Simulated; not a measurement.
How much does the functional matter for the cell of Ba₂N?

The starting cell is an entry of the Crystallography Open Database, a measured cell (2005, 293 K):

```
CELL_PARAMETERS angstrom
2.01450 1.16307 7.47500
-2.01450 1.16307 7.47500
0.00000 -2.32614 7.47500
ATOMIC_POSITIONS crystal
Ba 0.26647 0.26647 0.26647
Ba 0.73353 0.73353 0.73353
N 0.00000 0.00000 0.00000
```

Atoms and cell were relaxed at zero pressure with plane-wave PAW DFT (one set of PAW datasets, made under PBE, for all functionals; 420 eV, r2SCAN 500 eV; 9×9×9 Γ-centred mesh, fermi-dirac occupations of width 0.100 eV; no spin polarisation, no spin-orbit coupling, no dispersion correction), keeping the symmetry (R-3m, No. 166).

Task: What cells and energies do LDA, PBEsol, PBE, r2SCAN give?

Result: The relaxed conventional cells:

| functional | a (Å) | c (Å) | volume (Å³/atom) | formation energy (eV/atom) |
| --- | --- | --- | --- | --- |
| LDA | 3.858 | 22.168 | 31.76 | -0.667 |
| PBEsol | 3.926 | 22.473 | 33.32 | -0.535 |
| PBE | 4.020 | 22.769 | 35.41 | -0.439 |
| r2SCAN | 4.007 | 22.962 | 35.48 | -0.592 |
| the entry | 4.029 | 22.425 | 35.03 | – |

LDA gives the smallest volume and r2SCAN the largest, 11.7 % more. Against the entry's volume: LDA -9.3 %, PBEsol -4.9 %, PBE +1.1 %, r2SCAN +1.3 %; PBE and r2SCAN come about as near. The formation energies span 0.23 eV an atom, lowest under LDA.

Caveats: each relaxation keeps the start's symmetry, so a distorted cell may lie lower; computed cells are at 0 K with fixed nuclei, while the entry holds thermal expansion, often some tenths of a per cent in volume and more in soft crystals; formation energies are at zero smearing against the elements' usual phases under the same functional, gases as free molecules, uncorrected.

Run times: 5 timed runs behind this (inputs of 3 atoms) took 22 to 56 s of wall time each (median 27 s), on 2 threads of Intel Xeon Platinum 8488C (Sapphire Rapids). Launch command: `dft run input.yaml --threads 2 --pin off --max-ram 5632MiB --backend cpu --events-out ev --progress --plain --runs-dir out`. The hosts were shared, so the times are rough. The program was a development build.
